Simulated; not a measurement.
# NbRu (Pm-3m): further runs

The runs below take NbRu through single point, with PBE.

Everything below comes from runs of the program. Logs are shortened: lines on timing, memory, paths and dates and some standing lists are left out, and cuts for length are marked.

## Step 1: Starting point

The structure is cubic, space group Pm-3m (No. 221). Conventional cell: a = 3.184 Å, b = 3.184 Å, c = 3.184 Å, α = 90.00°, β = 90.00°, γ = 90.00°. Ru (site symmetry m-3m) has 8 Nb at 2.76 Å as nearest neighbours. Around Nb (site symmetry m-3m) lie 8 Ru at 2.76 Å.

## Step 2: Single point, PBE

input.yaml reads:

```yaml
crystal:
  lattice:
    - [3.184, 0.0, 0.0]
    - [0.0, 3.184, 0.0]
    - [0.0, 0.0, 3.184]
  atoms:
    - { symbol: Ru, position: [0.5, 0.5, 0.5] }
    - { symbol: Nb, position: [0.0, 0.0, 0.0] }
hamiltonian:
  xc: pbe
  pseudopotentials: { kind: paw }
kpoints:
  mp_grid: { grid: [8, 8, 8] }
scf:
  occupations: { method: gaussian, width: 0.02 }
output:
  forces: true
  stress: true
  eigenvalues: true
```

Potentials or basis: built-in PAW.

Command:

```
dft run input.yaml --threads 2 --pin off --max-ram 5632MiB --backend cpu --events-out ev --progress --plain --runs-dir out
```

The log of the run:

```text
Warning: RAYON_NUM_THREADS=2 ignored (pool sized by the plan → 2); use --threads N
Engine: dft, aarch64-unknown-linux-gnu
Pseudopotentials: kind: paw
Pseudopotential: Ru, paw, valence charge 16, recommended cutoff 420 eV (normal), Ru.paw
Pseudopotential: Nb, paw, valence charge 13, recommended cutoff 420 eV (normal), Nb.paw
Functional definition: PBE
  parameter kappa = 0.804
  parameter beta = 0.06672455060314922
  exchange = pbe_x(kappa = kappa, mu = beta*pi^2/3)
  correlation = pbe_c(beta = beta)
Crystal: 2 atoms, lattice volume = 32.279 Å³
Basis set: ecut = 420 eV, 619 PW (Γ), exchange–correlation on 48×48×48 points (8 copies of the dense FFT grid, shifted against one another)
Bands: 19, of which v1, the nominal top of the filled ones, is band 15 counted from 1 (14 counted from 0)
Symmetry: 48 space group operations
Space group: Pm-3m (ITA 221), of the structure as read, at distance tolerance 3.2e-5 Å
k-points: 35 of 512
Non-local potential: Ru, projectors of the file, l = 0: 3, l = 1: 2, l = 2: 2, l = 3: 1
Non-local potential: Nb, projectors of the file, l = 0: 3, l = 1: 2, l = 2: 2, l = 3: 1
PAW form: soft (Blöchl's): semilocal exchange-correlation on the pseudo side does not see the compensation charge
PAW one-centre angular grid: Ru, 590 points (default); XC on 64 Gauss nodes
PAW one-centre angular grid: Nb, 590 points (default); XC on 64 Gauss nodes
Initial density: superposition of atomic densities (neutral atoms: chi_scale 0, normalization atom), corrected by the library's trained network
Initial wavefunctions: pseudopotential atomic-orbital guess
Functional: x = pbe(κ = 0.804, μ = 0.2195149727645171), c = pbe(β = 0.06672455060314922)
SCF iter   1: F=—  HF=-10431.281653 eV  |F-HF|=—  |Δ(HF+E_count)|=         —  Δρ=2.81e-3  dr2=1.75e-3  ethr=1.77e-3  ⟨swp⟩=5.5  Hψ=2825  notcnv=0
preconditioner: auto → none  [metal: Δε(μ)=0.012 eV  Ē_g=4.930 eV  σ=0.020 eV  W_gap=0.33  n_scr=6 (ndim 8)  ℏωp=23.6 eV  f_vac=0.000  D(μ)=9.05/eV (n_scr^D=202)  sad-step TF]
SCF iter   2: F=—  HF=-10431.282774 eV  |F-HF|=—  |Δ(HF+E_count)|=   1.12e-3  Δρ=1.94e-3  dr2=1.35e-3  ethr=6.05e-6  ⟨swp⟩=2.1  Hψ=1418  notcnv=0  defer=2
SCF iter   3: F=—  HF=-10431.282786 eV  |F-HF|=—  |Δ(HF+E_count)|=   1.17e-5  Δρ=3.97e-4  dr2=2.86e-5  ethr=4.65e-6  ⟨swp⟩=1.1  Hψ=654  notcnv=0  defer=2
SCF iter   4: F=—  HF=-10431.282786 eV  |F-HF|=—  |Δ(HF+E_count)|=   4.38e-7  Δρ=2.23e-4  dr2=2.52e-5  ethr=9.86e-8  ⟨swp⟩=2.0  Hψ=1160  notcnv=0  defer=2
SCF iter   5: F=—  HF=-10431.282785 eV  |F-HF|=—  |Δ(HF+E_count)|=   1.63e-6  Δρ=2.64e-5  dr2=2.14e-7  ethr=8.68e-8  ⟨swp⟩=1.0  Hψ=649  notcnv=0  defer=2
SCF iter   6: F=-10431.282785 eV  HF=-10431.282785 eV  |F-HF|=2.36e-8  |Δ(HF+E_count)|=   8.23e-9  Δρ=9.22e-6  dr2=3.22e-8  ethr=3.45e-10  ⟨swp⟩=5.1  Hψ=2474  notcnv=0
SCF 1 converged in 6 iterations: F = -10431.282785 eV  dr2 = 3.22e-8
SCF converged after 6 iterations
Free energy (F): -10431.282785 eV
Harris-Foulkes:  -10431.282785 eV  (|F-HF|=2.36e-8)
Internal energy: -10431.281044 eV  (E = F + TS)
E sigma→0 (E₀):  -10431.281914 eV
Entropy (-TS):   -0.001741 eV (-0.870 meV/atom)
Fermi energy:    20.515266 eV
--- Per-component energies (eV) ---
  E_band       = -152.804809
  E_kinetic    = 908.370027
  E_local      = -2099.159006  (includes V_loc(G=0)·N_el)
  E_nonlocal   = 461.975599
  E_hartree    = 678.718787
  E_xc         = -366.050736
  E_vxc        = -452.055798  (∫ρ·V_xc dr)
  E_paw        = -6534.037540  (= ΣΔE_a)
  E_vpaw       = -329.378024  (= ΣTr[D̂ρ^β])
  E_aug_tail   = -0.000179  (compensation charges beyond the density's cutoff)
  E_ewald      = -3481.097996
  E_smearing   = -0.001741  (= −TS)
  E_closure    = -0.000000  (closes the sum)
  Σ components = -10431.282785   (vs F -10431.282785, Δ=0.00e0)
--- Forces (eV/Å), atoms counted from 1 ---
  atom   1  Ru     0.00000000    -0.00000000     0.00000000
  atom   2  Nb    -0.00000000     0.00000000     0.00000000
  max |Σ_I F_I| component: 5.22e-29 eV/Å
--- Stress (GPa, compression-positive) ---
       -2.193232      -0.000000       0.000000
        0.000000      -2.193232       0.000000
        0.000000       0.000000      -2.193232
  P = ⅓ Tr σ = -2.1932 GPa (-21.932 kbar)
--- Band table (eV; the first three rows and the last of 35) ---
  k-point 0: bands = ["-52.5807", "-35.0781", "-22.5515", "-22.5515", "-22.5515", "-10.9569", "-10.9569", "-10.9569", "12.9861", "14.8817", "14.8817", "18.2416", "18.2416", "18.2416", "21.3281", "21.3281", "23.8583", "23.8583", "23.8583"]
  k-point 1: bands = ["-52.5797", "-35.0746", "-22.5641", "-22.5495", "-22.5495", "-11.0150", "-10.9559", "-10.9559", "13.3128", "15.0458", "15.1405", "18.2202", "18.2202", "18.3507", "20.9704", "21.4587", "23.0759", "23.0759", "23.6437"]
  k-point 2: bands = ["-52.5772", "-35.0661", "-22.5940", "-22.5444", "-22.5444", "-11.1531", "-10.9538", "-10.9538", "14.2084", "15.5238", "15.7863", "18.2026", "18.2026", "18.6496", "20.0558", "21.7459", "21.7468", "21.7468", "23.0998"]
  k-point 34: bands = ["-52.5609", "-34.9910", "-22.6284", "-22.6284", "-22.6284", "-11.2672", "-11.2672", "-11.2672", "17.0893", "17.0893", "17.0893", "17.6642", "17.6642", "17.6642", "20.3246", "20.3246", "23.8301", "23.8301", "27.5204"]
```

Run time: 0.7 s. Hardware: 2 threads of Arm Neoverse V2, shared host; peak memory 0.29 GiB.

Results:

* Free energy: -10431.2828 eV
* Pressure: -2.2 GPa
* Band gap on the k mesh: none (metal or under the smearing width)

Levels at points of the mesh, in eV from the Fermi level:
| k point | band 12 | band 13 | band 14 | band 15 | band 16 | band 17 |
| --- | --- | --- | --- | --- | --- | --- |
| (0.00, 0.00, 0.00) | -2.27 | -2.27 | -2.27 | 0.81 | 0.81 | 3.34 |
| (0.00, 0.00, -0.50) | -2.30 | -2.19 | -2.19 | -1.29 | -0.25 | -0.25 |
| (0.00, -0.50, -0.50) | -3.90 | -0.27 | 0.08 | 1.04 | 1.04 | 1.31 |
| (-0.50, -0.50, -0.50) | -2.85 | -2.85 | -2.85 | -0.19 | -0.19 | 3.31 |

## Step 3: Single point, PBE

input.yaml, as its differences from that of step 2:

```diff
@@ -14,3 +14,3 @@
 scf:
-  occupations: { method: gaussian, width: 0.02 }
+  occupations: { method: gaussian, width: 0.021 }
 output:
```

Potentials or basis: built-in PAW.

Command:

```
dft run input.yaml --threads 2 --pin off --max-ram 5632MiB --backend cpu --events-out ev --progress --plain --runs-dir out
```

Wall time 0.7 s (2 threads of Arm Neoverse V2, shared host); peak memory 0.29 GiB.

The run converged. Its results:

```yaml
Free_energy: -10431.2829 eV
Pressure: -2.2 GPa
Band_gap_on_the_k_mesh: none (metal or under the smearing width)
```

Levels at points of the mesh, in eV from the Fermi level:
```csv
k point,band 12,band 13,band 14,band 15,band 16,band 17
"(0.00, 0.00, 0.00)",-2.27,-2.27,-2.27,0.81,0.81,3.34
"(0.00, 0.00, -0.50)",-2.31,-2.19,-2.19,-1.29,-0.25,-0.25
"(0.00, -0.50, -0.50)",-3.90,-0.27,0.08,1.04,1.04,1.31
"(-0.50, -0.50, -0.50)",-2.85,-2.85,-2.85,-0.19,-0.19,3.31
```

## Step 4: Single point, PBE

input.yaml, as its differences from that of step 3:

```diff
@@ -14,3 +14,3 @@
 scf:
-  occupations: { method: gaussian, width: 0.021 }
+  occupations: { method: gaussian, width: 0.022 }
 output:
```

Command:

```
dft run input.yaml --threads 2 --pin off --max-ram 5632MiB --backend cpu --events-out ev --progress --plain --runs-dir out
```

It took 0.71 s on 2 threads of Arm Neoverse V2, shared host; peak memory 0.29 GiB.

The run converged. Its results:

| Property | Result |
| --- | --- |
| Free energy | -10431.2830 eV |
| Pressure | -2.2 GPa |
| Band gap on the k mesh | none (metal or under the smearing width) |

Levels at points of the mesh, in eV from the Fermi level:
| k point | band 11 | band 12 | band 13 | band 14 | band 15 | band 16 | band 17 | band 18 |
| --- | --- | --- | --- | --- | --- | --- | --- | --- |
| (0.00, 0.00, 0.00) | -5.63 | -2.27 | -2.27 | -2.27 | 0.81 | 0.81 | 3.34 | 3.34 |
| (0.00, 0.00, -0.50) | -3.70 | -2.31 | -2.19 | -2.19 | -1.29 | -0.25 | -0.25 | 0.98 |
| (0.00, -0.50, -0.50) | -3.90 | -3.90 | -0.27 | 0.08 | 1.04 | 1.04 | 1.31 | 3.17 |
| (-0.50, -0.50, -0.50) | -3.43 | -2.85 | -2.85 | -2.85 | -0.19 | -0.19 | 3.31 | 3.31 |

## Step 5: Summary

| smearing | gap on the mesh (eV) | pressure (GPa) |
| --- | --- | --- |
| gaussian 0.02 eV | none | -2.2 |
| gaussian 0.021 eV | none | -2.2 |
| gaussian 0.022 eV | none | -2.2 |

Alike in all rows: task single point; level PBE; potentials or basis built-in PAW; no spin polarisation; cell as given; k mesh 8 × 8 × 8; cutoff (eV) 420.

Every run on the cell as given and a fine mesh finds a metal.

Absolute energies hang on the potentials; compare differences alone.
